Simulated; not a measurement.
# CrAgSe2 (R3m): single point with PBE

Aim: the single point of CrAgSe2 with PBE.

All numbers are computed with an electronic-structure code; they aren't measurements. Logs are shortened: lines on timing, memory, paths and dates and some standing lists are left out, and cuts for length are marked.

## Step 1: The crystal as given

The structure is trigonal, space group R3m (No. 160). The conventional cell has a = 3.682 Å, b = 3.682 Å, c = 21.230 Å, α = 90.00°, β = 90.00°, γ = 120.00°. Around Cr (site symmetry 3m) lie 6 Se at 2.46 to 2.59 Å. Around Ag (site symmetry 3m) lie 1 Se at 2.46 Å. Se (site symmetry 3m) is surrounded by 1 Ag at 2.46 Å and 3 Cr at 2.59 Å. Around Se (site symmetry 3m) lie 3 Cr at 2.46 Å.

## Step 2: Single point, PBE, collinear spin, ferromagnetic start

Contents of input.yaml:

```yaml
crystal:
  lattice:
    - [1.84099912, 1.06290134, 7.07667124]
    - [-1.84099912, 1.06290134, 7.07667124]
    - [0.0, -2.12580268, 7.07667124]
  atoms:
    - { symbol: Cr, position: [0.0, 0.0, 0.0], spin: 4.5 }
    - { symbol: Ag, position: [0.148, 0.148, 0.148] }
    - { symbol: Se, position: [0.264, 0.264, 0.264] }
    - { symbol: Se, position: [0.725, 0.725, 0.725] }
hamiltonian:
  xc: pbe
  pseudopotentials: { kind: paw }
magnetization:
  spin_polarized: true
kpoints:
  mp_grid: { grid: [8, 8, 8] }
scf:
  occupations: { method: fermi_dirac, width: 0.05 }
output:
  forces: true
  stress: true
  eigenvalues: true
```

Potentials or basis: built-in PAW.

On the command line:

```
$ dft run input.yaml --threads 2 --pin off --max-ram 5120MiB --backend cpu --events-out ev --progress --plain --runs-dir out
```

Log:

```text
Warning: RAYON_NUM_THREADS=2 ignored (pool sized by the plan → 2); use --threads N
basis.fft_grid_basis auto: the FFT boxes are laid along the combinations [[1, 0, -1], [0, 1, -1], [0, 0, 1]] of the cell's own vectors, 3.682, 3.682 and 7.389 Å long. The dense box has 25×25×50 points. Along the cell's own vectors, as sized, it would have 50×50×50, 4.00 times as many. Of the 6 symmetry operations that the crystal satisfies within crystal.symmetry.tolerance (time reversal apart; of a slab, those that keep its plane) the dense box along the cell's own vectors carries 6, and the one as laid loses 4 of those. basis.fft_grid_basis: typed keeps the cell's own vectors: state it where this run's energies or levels are differenced outside the engine with another run's, or held beside a run that keeps those vectors.
Engine: dft, aarch64-unknown-linux-gnu
Pseudopotentials: kind: paw
Pseudopotential: Cr, paw, valence charge 14, recommended cutoff 420 eV (normal), Cr.paw
Pseudopotential: Ag, paw, valence charge 19, recommended cutoff 420 eV (normal), Ag.paw
Pseudopotential: Se, paw, valence charge 16, recommended cutoff 420 eV (normal), Se.paw
Functional definition: PBE
  parameter kappa = 0.804
  parameter beta = 0.06672455060314922
  exchange = pbe_x(kappa = kappa, mu = beta*pi^2/3)
  correlation = pbe_c(beta = beta)
Crystal: 4 atoms, lattice volume = 83.086 Å³
Basis set: ecut = 420 eV, 1637 PW (Γ), FFT grids on a1−a3, a2−a3, a3, exchange–correlation on 50×50×100 points (8 copies of the dense FFT grid, shifted against one another)
Bands: 42, of which v1, the nominal top of the filled ones, is band 33 counted from 1 (32 counted from 0)
Symmetry: 6 space group operations
Space group: R3m (ITA 160), of the structure as read, at distance tolerance 4.4e-5 Å
Magnetic group: BNS 160.65 (UNI 1295), of the structure as read, at distance tolerance 4.4e-5 Å
k-points: 65 of 512 (time reversal used)
Non-local potential: Cr, projectors of the file, l = 0: 3, l = 1: 2, l = 2: 3, l = 3: 1
Non-local potential: Ag, projectors of the file, l = 0: 3, l = 1: 2, l = 2: 2, l = 3: 1
Non-local potential: Se, projectors of the file, l = 0: 2, l = 1: 2, l = 2: 3, l = 3: 1
PAW form: soft (Blöchl's): semilocal exchange-correlation on the pseudo side does not see the compensation charge
PAW one-centre angular grid: Cr, 590 points (default); XC on 64 Gauss nodes
PAW one-centre angular grid: Ag, 590 points (default); XC on 64 Gauss nodes
PAW one-centre angular grid: Se, 590 points (default); XC on 64 Gauss nodes
Initial density: superposition of atomic densities (chi_scale 0.1, normalization cell, long waves kept (reshape's long-wave potential 0.12 eV rms))
Starting moments: Σ|m| = 4.5 μB on 1 of 4 sites
Initial wavefunctions: pseudopotential atomic-orbital guess
Functional: x = pbe(κ = 0.804, μ = 0.2195149727645171), c = pbe(β = 0.06672455060314922)
SCF iter   1: F=—  HF=-21908.812031 eV  |F-HF|=—  |Δ(HF+E_count)|=         —  Δρ=4.68e-2 (↑2.38e-2 ↓4.68e-2)  dr2=6.23e0  dr2_m=5.29e-1  M=3.024 μB ∫|m|=3.530 μB  β_m=0.30  ethr=3.10e-3  ⟨swp⟩=5.5  Hψ=18628  notcnv=0  defer=7
Mixer restart at iter 1: flushing history
preconditioner: auto → Resta (q_TF=auto, 2.619 Å⁻¹)  ε∞=6.9  [insulator: Δε(μ)=0.114 eV  Ē_g=9.065 eV  σ=0.050 eV  W_gap=0.51  n_scr=28 (ndim 8)  ℏωp=21.9 eV  f_vac=0.043  D(μ)=0.25/eV (n_scr^D=0)  ε∞_Penn≈6.9]
spin=Collinear: Resta preconditioning applied to the charge; magnetization (m = ρ↑ − ρ↓) channel mixes plain (no charge-response kernel on spin).
SCF iter   2: F=—  HF=-21908.099333 eV  |F-HF|=—  |Δ(HF+E_count)|=   7.13e-1  Δρ=2.76e-2 (↑2.55e-2 ↓2.76e-2)  dr2=1.68e0  dr2_m=4.10e-1  M=3.005 μB ∫|m|=3.439 μB  β_m=0.47  ethr=3.10e-3  ⟨swp⟩=2.1  Hψ=7592  notcnv=0  defer=366
preconditioner: auto → Kerker (q_TF=auto, 2.619 Å⁻¹)  [metal: Δε(μ)=0.105 eV  Ē_g=9.269 eV  σ=0.050 eV  W_gap=0.48  n_scr=28 (ndim 8)  ℏωp=21.9 eV  f_vac=0.042  D(μ)=0.12/eV (n_scr^D=0)]
spin=Collinear: Kerker preconditioning applied to the charge; magnetization (m = ρ↑ − ρ↓) channel mixes plain (no charge-response kernel on spin).
SCF iter   3: F=—  HF=-21907.731772 eV  |F-HF|=—  |Δ(HF+E_count)|=   3.68e-1  Δρ=1.07e-2 (↑1.07e-2 ↓8.76e-3)  dr2=2.57e-1  dr2_m=4.50e-2  M=3.001 μB ∫|m|=3.406 μB  β_m=0.55  ethr=2.58e-3  ⟨swp⟩=2.0  Hψ=6581  notcnv=0  defer=369
SCF iter   4: F=—  HF=-21907.715689 eV  |F-HF|=—  |Δ(HF+E_count)|=         —  Δρ=3.27e-3 (↑3.27e-3 ↓2.76e-3)  dr2=3.77e-2  dr2_m=4.45e-4  M=3.000 μB ∫|m|=3.369 μB  β_m=0.55  ethr=3.96e-4  ⟨swp⟩=2.3  Hψ=7588  notcnv=0  defer=387
Mixer restart at iter 4: flushing history
SCF iter   5: F=—  HF=-21907.717978 eV  |F-HF|=—  |Δ(HF+E_count)|=   2.29e-3  Δρ=1.74e-3 (↑1.74e-3 ↓1.72e-3)  dr2=1.42e-2  dr2_m=2.66e-4  M=3.000 μB ∫|m|=3.368 μB  β_m=0.78  ethr=5.81e-5  ⟨swp⟩=2.0  Hψ=6479  notcnv=0  defer=384
SCF iter   6: F=—  HF=-21907.716252 eV  |F-HF|=—  |Δ(HF+E_count)|=   1.73e-3  Δρ=4.89e-4 (↑4.89e-4 ↓4.68e-4)  dr2=2.55e-3  dr2_m=9.34e-6  M=3.000 μB ∫|m|=3.362 μB  β_m=0.81  ethr=2.18e-5  ⟨swp⟩=2.0  Hψ=7289  notcnv=0  defer=387
SCF iter   7: F=—  HF=-21907.716520 eV  |F-HF|=—  |Δ(HF+E_count)|=   2.68e-4  Δρ=7.86e-4 (↑7.86e-4 ↓4.25e-4)  dr2=2.78e-3  dr2_m=3.29e-5  M=3.000 μB ∫|m|=3.366 μB  β_m=0.89  ethr=3.93e-6  ⟨swp⟩=2.0  Hψ=7070  notcnv=0  defer=387
SCF iter   8: F=—  HF=-21907.716549 eV  |F-HF|=—  |Δ(HF+E_count)|=   2.95e-5  Δρ=1.64e-4 (↑1.64e-4 ↓1.63e-4)  dr2=4.55e-4  dr2_m=1.75e-7  M=3.000 μB ∫|m|=3.363 μB  β_m=0.95  ethr=3.93e-6  ⟨swp⟩=1.6  Hψ=5785  notcnv=0  defer=387
SCF iter   9: F=—  HF=-21907.716558 eV  |F-HF|=—  |Δ(HF+E_count)|=   9.27e-6  Δρ=8.67e-5 (↑8.32e-5 ↓8.67e-5)  dr2=1.01e-4  dr2_m=1.47e-7  M=3.000 μB ∫|m|=3.363 μB  β_m=0.85  ethr=7.01e-7  ⟨swp⟩=1.9  Hψ=6296  notcnv=0  defer=387
SCF iter  10: F=—  HF=-21907.716548 eV  |F-HF|=—  |Δ(HF+E_count)|=   9.94e-6  Δρ=3.40e-5 (↑3.15e-5 ↓3.40e-5)  dr2=1.33e-5  dr2_m=8.55e-8  M=3.000 μB ∫|m|=3.363 μB  β_m=0.81  ethr=1.55e-7  ⟨swp⟩=2.0  Hψ=8313  notcnv=0  defer=387
SCF iter  11: F=—  HF=-21907.716512 eV  |F-HF|=—  |Δ(HF+E_count)|=   3.62e-5  Δρ=1.13e-5 (↑1.13e-5 ↓1.07e-5)  dr2=7.71e-7  dr2_m=2.36e-9  M=3.000 μB ∫|m|=3.363 μB  β_m=0.90  ethr=2.05e-8  ⟨swp⟩=2.0  Hψ=8375  notcnv=0  defer=387
SCF iter  12: F=—  HF=-21907.716513 eV  |F-HF|=—  |Δ(HF+E_count)|=   4.28e-7  Δρ=4.84e-6 (↑4.84e-6 ↓4.67e-6)  dr2=1.36e-7  dr2_m=7.14e-10  M=3.000 μB ∫|m|=3.363 μB  β_m=0.95  ethr=1.19e-9  ⟨swp⟩=2.0  Hψ=6800  notcnv=0  defer=387
SCF iter  13: F=-21907.716513 eV  HF=-21907.716513 eV  |F-HF|=2.37e-8  |Δ(HF+E_count)|=   5.58e-8  Δρ=2.70e-6 (↑2.70e-6 ↓2.47e-6)  dr2=2.73e-8  dr2_m=1.32e-10  M=3.000 μB ∫|m|=3.363 μB  ethr=1.54e-10  ⟨swp⟩=8.1  Hψ=24573  notcnv=0
SCF 1 converged in 13 iterations: F = -21907.716513 eV  dr2 = 2.73e-8
SCF converged after 13 iterations
Magnetization: 3.0002 μB (34.0001 up, 30.9999 down)
Absolute magnetization: 3.3582 μB (∫|ρ↑−ρ↓|, with the PAW one-centre terms)
Spin contamination: 0.0823 ħ² per cell (⟨S²⟩ above its minimum at these occupations)
Per-site moments (μB) at R_I (Å): [(2.737928549344239, 1.0148434660390377), (0.005728019926104828, 1.0158561565020003), (-0.06939304335582898, 1.0158561565020003), (-0.03610578468734866, 1.0148434660390377)]
Free energy (F): -21907.716513 eV
Harris-Foulkes:  -21907.716513 eV  (|F-HF|=2.37e-8)
Internal energy: -21907.715955 eV  (E = F + TS)
E sigma→0 (E₀):  -21907.716234 eV
Entropy (-TS):   -0.000558 eV (-0.140 meV/atom)
Fermi energy:    11.178934 eV
--- Per-component energies (eV) ---
  E_band       = -1285.724386
  E_kinetic    = 1108.136069
  E_local      = -9254.713171  (includes V_loc(G=0)·N_el)
  E_nonlocal   = -1026.923324
  E_hartree    = 4357.378373
  E_xc         = -531.695470
  E_vxc        = -607.681146  (∫ρ·V_xc dr)
  E_paw        = -8924.277789  (= ΣΔE_a)
  E_vpaw       = -219.306538  (= ΣTr[D̂ρ^β])
  E_aug_tail   = -0.000482  (compensation charges beyond the density's cutoff)
  E_ewald      = -7635.620161
  E_smearing   = -0.000558  (= −TS)
  E_closure    = 0.000000  (closes the sum)
  Σ components = -21907.716513   (vs F -21907.716513, Δ=0.00e0)
--- Forces (eV/Å), atoms counted from 1 ---
  atom   1  Cr     0.00000000     0.00000000    -1.63005290
  atom   2  Ag    -0.00000000    -0.00000000    -0.45484121
  atom   3  Se     0.00000000    -0.00000000     1.07132152
  atom   4  Se    -0.00000000    -0.00000000     1.01362849
  max |Σ_I F_I| component: 5.59e-5 eV/Å
--- Stress (GPa, compression-positive) ---
        2.516082       0.000000       0.000000
        0.000000       2.516082       0.000000
        0.000000       0.000000       2.561493
  P = ⅓ Tr σ = 2.5312 GPa (25.312 kbar)
--- Band table (eV; the first three rows and the last of 130) ---
  k-point 0 ↑: bands = ["-80.5276", "-61.8168", "-44.0996", "-43.9990", "-43.9990", "-36.8760", "-36.8760", "-36.8725", "-36.8630", "-36.8630", "-36.4301", "-36.4143", "-36.4143", "-36.3700", "-36.3700", "-33.1820", "-33.1746", "-33.1746", "-3.3940", "-1.8815", "4.7434", "6.2974", "6.7238", "6.7238", "7.0417", "7.0417", "7.6279", "7.6279", "9.2283", "9.4798", "9.4798", "10.2555", "11.0087", "11.0087", "12.3682", "13.1207", "13.1207", "15.9606", "18.1250", "18.4763", "18.4763", "20.0166"]
  k-point 1 ↑: bands = ["-80.5276", "-61.8166", "-44.0995", "-43.9998", "-43.9992", "-36.8760", "-36.8760", "-36.8724", "-36.8629", "-36.8628", "-36.4300", "-36.4143", "-36.4143", "-36.3700", "-36.3698", "-33.1815", "-33.1772", "-33.1751", "-3.2545", "-1.8300", "4.9140", "6.3395", "6.6054", "6.7079", "6.9593", "7.0707", "7.3260", "7.7131", "9.1479", "9.3095", "9.3534", "10.2716", "10.5475", "11.0068", "12.2173", "12.9632", "13.2835", "16.7017", "17.9843", "18.5566", "19.0208", "19.1369"]
  k-point 2 ↑: bands = ["-80.5275", "-61.8163", "-44.0993", "-44.0015", "-43.9997", "-36.8761", "-36.8758", "-36.8721", "-36.8629", "-36.8623", "-36.4298", "-36.4144", "-36.4144", "-36.3699", "-36.3695", "-33.1840", "-33.1797", "-33.1766", "-2.8818", "-1.7044", "5.3081", "6.0820", "6.3005", "6.6352", "6.8468", "7.1481", "7.2018", "7.8757", "8.2140", "9.0683", "9.3475", "10.0312", "10.5181", "10.7672", "11.6151", "12.7745", "14.1760", "16.4125", "17.1795", "18.5809", "19.1655", "19.9602"]
  k-point 64 ↓: bands = ["-80.5248", "-58.8536", "-44.0908", "-43.9990", "-43.9990", "-36.8815", "-36.8815", "-36.8768", "-36.8735", "-36.8735", "-36.4419", "-36.4264", "-36.4264", "-36.3852", "-36.3852", "-30.3112", "-30.2343", "-30.2343", "-3.2669", "-2.0996", "5.4954", "6.7130", "6.7130", "7.0482", "7.0482", "7.0555", "7.3563", "8.5771", "8.5771", "10.6673", "10.6673", "12.1757", "12.1757", "12.9820", "14.4567", "14.4567", "14.6408", "15.6528", "16.8301", "19.2317", "19.2317", "21.1367"]
```

It took 23 s on 2 threads of Arm Neoverse V2, shared host; peak memory 0.59 GiB.

What came out:

```
Free energy            : -21907.7165 eV
Pressure               : 2.5 GPa
Largest force          : 1.630 eV/Å
Band gap on the k mesh : 0.32 eV, indirect (least direct gap 0.61 eV)
Net moment             : 3.00 μB per cell
Absolute moment        : 3.36 μB per cell
Site moments           : Cr +2.74; Ag +0.01; Se -0.07, -0.04 μB
```

Forces in eV/Å, atoms in the order of the input:
```
Cr   0.000  0.000 -1.630
Ag   0.000  0.000 -0.455
Se   0.000  0.000  1.071
Se   0.000  0.000  1.014
```

Levels at points of the mesh, in eV from the valence-band top:
Spin up:
```
              k point  band 32  band 33  band 34  band 35  band 36  band 37
   (0.00, 0.00, 0.00)    -0.75     0.00     0.00     1.36     2.11     2.11
  (0.00, 0.00, -0.50)    -1.45    -1.14    -0.99     0.98     1.69     3.68
 (0.00, -0.50, -0.50)    -1.36    -1.16    -1.03     1.69     2.15     2.26
(-0.50, -0.50, -0.50)    -0.61    -0.32    -0.32     2.31     2.31     3.53
```
Spin down:
```tsv
k point	band 29	band 30	band 31	band 32	band 33	band 34
(0.00, 0.00, 0.00)	-1.37	-0.04	-0.04	1.00	1.17	1.17
(0.00, 0.00, -0.50)	-2.55	-2.06	-1.50	0.80	1.88	1.93
(0.00, -0.50, -0.50)	-2.28	-1.76	-1.68	0.49	1.92	2.00
(-0.50, -0.50, -0.50)	-2.43	-0.34	-0.34	1.17	1.17	1.97
```

Caveat: a cell with one magnetic atom can't hold antiferromagnetic order, which such compounds often take; forces of over 1 eV/Å show positions far from the minimum, so gaps and moduli don't describe the material at rest. As with any semilocal functional, this PBE gap is likely too small.
